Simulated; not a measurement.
VS:

```
CELL_PARAMETERS angstrom
5.85400 0.00000 0.00000
0.00000 3.31000 0.00000
0.00000 0.00000 5.82500
ATOMIC_POSITIONS crystal
V 0.99000 0.75000 0.19000
V 0.51000 0.25000 0.69000
V 0.49000 0.75000 0.31000
V 0.01000 0.25000 0.81000
S 0.78000 0.75000 0.58000
S 0.72000 0.25000 0.08000
S 0.28000 0.75000 0.92000
S 0.22000 0.25000 0.42000
```

* Program: an electronic-structure code
* Task: single point
* Functional: PBE
* Potentials or basis: built-in PAW
* Cutoff: 420 eV (not typed: the program's choice for these potentials)
* k mesh: 5 × 8 × 5
* Occupations: fermi-dirac, width 0.05 eV
* Spin: collinear spin, ferromagnetic start
* Starting moments: [2.0, 2.0, 2.0, 2.0, 0.0, 0.0, 0.0, 0.0] μB

On this cell: pressure -4.3 GPa; largest force 0.296 eV/Å; net moment 0.00 μB per cell; site moments not listed; band gap on the k mesh none (metal or under the smearing width).

The same run follows on a disturbed copy (atoms moved at random, drawn with an rms of 0.05 Å):

```xyz
8
Lattice="5.8540 0.0000 0.0000 0.0000 3.3100 0.0000 0.0000 0.0000 5.8250" Properties=species:S:1:pos:R:3 pbc="T T T"
V     5.7987    2.4977    1.1137
V     2.9375    0.8493    4.0653
V     2.8567    2.4797    1.7529
V     0.1069    0.8540    4.6967
S     4.6047    2.5214    3.3729
S     4.1751    0.8215    0.5164
S     1.6720    2.4601    5.3451
S     1.2741    0.8132    2.4222
```

Q: What changes?

A: The energy (extrapolated to zero smearing) moves by +12.4 meV/atom; pressure -4.6 GPa; largest force 1.004 eV/Å; net moment -0.02 μB per cell; site moments V +0.42, +0.54, -0.52, -0.45; S -0.01, +0.01 μB; band gap on the k mesh none (metal or under the smearing width).

Forces in eV/Å, atoms in the order of the input:
```
V   -0.147 -0.155  0.090
V    0.720 -0.116 -0.297
V   -0.075 -0.050  0.426
V   -0.510 -0.252  0.079
S   -0.487 -0.206  0.088
S    0.592  0.142 -0.798
S   -0.137  0.433  0.293
S    0.044  0.203  0.120
```

Stress tensor (GPa, compression positive):
```
-4.47  0.11  0.64
 0.11 -5.42  0.58
 0.64  0.58 -3.85
```

Caveats: the starting moments weren't kept.

Timing: of two timed runs behind this (PBE single point; inputs of 8 atoms), the shorter needed 15 s of wall time and the longer 2.3 min, on 4 threads of Arm Neoverse V1. Launch command: `dft run input.yaml --threads 4 --pin off --max-ram 11264MiB --backend cpu --events-out ev --progress --plain --runs-dir out`. The hosts were shared, so the times are rough. The program was a development build.
